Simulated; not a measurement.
# Nuclear-site quantities of SnP as the cell is scaled

```xyz
2
Lattice="0.0000 2.7793 2.7793 2.7793 0.0000 2.7793 2.7793 2.7793 0.0000" Properties=species:S:1:pos:R:3 pbc="T T T"
Sn    2.7793    2.7793    2.7793
P     0.0000    0.0000    0.0000
```

Atom numbers follow the list: Sn1, P2.

The conventional cell has a = 5.559 Å, b = 5.559 Å, c = 5.559 Å, α = 90.00°, β = 90.00°, γ = 90.00°. Around Sn (atom 1) lie 6 P at 2.78 Å. Around P (atom 2) lie 6 Sn at 2.78 Å.

Structure from Materials Project entry mp-475 (possibly hypothetical), not relaxed further.

Spin–orbit coupling is left out, though it moves levels of the heavy atoms by tenths of an eV or more.

All numbers below come from an electronic-structure code, DFT, PBEsol, all-electron PAW with datasets made for the crystal, scalar-relativistic.

The runs use a Γ-centred 10×10×10 k mesh, Fermi–Dirac smearing of 0.05 eV, cutoff 260 eV (chosen by the program for this cell), no spin polarisation.

The contact density is the mean electron density over the nuclear volume; its changes set Mössbauer isomer shifts. Changes below are taken from the unscaled cell, where it is 1.23451e+06 e/Å³ at Sn1, 15981 e/Å³ at P2.

| V/V(cell) | P (GPa) | Δρ(0) Sn1 (e/Å³) | Δρ(0) P2 (e/Å³) |
| --- | --- | --- | --- |
| 0.9405 | 3.6 | -5.40 | ? |
| 1.0000 | -1.8 | 0.00 | 0.00 |
| 1.0600 | -5.6 | ? | ? |

(1) Fill in "Δρ(0) Sn1 (e/Å³)" for the row "1.0600".

(2) Fill in "Δρ(0) P2 (e/Å³)" for the row "0.9405".

(3) Fill in "Δρ(0) P2 (e/Å³)" for the row "1.0600".

The datasets are made afresh for each cell, so very small changes are uncertain.

## Answers

(1) 5.42.

(2) -0.69.

(3) 0.63.

Timing: 3 timed runs behind this (inputs of 2 atoms) needed 4 to 7.9 s of wall time each, on one thread of AMD EPYC 7R43 (Zen 3). Launch command: `dft run input.yaml --threads 1 --pin off --max-ram 2048MiB --backend cpu --events-out ev --progress --plain --runs-dir out`. The hosts were shared with other jobs. The program was a development build.
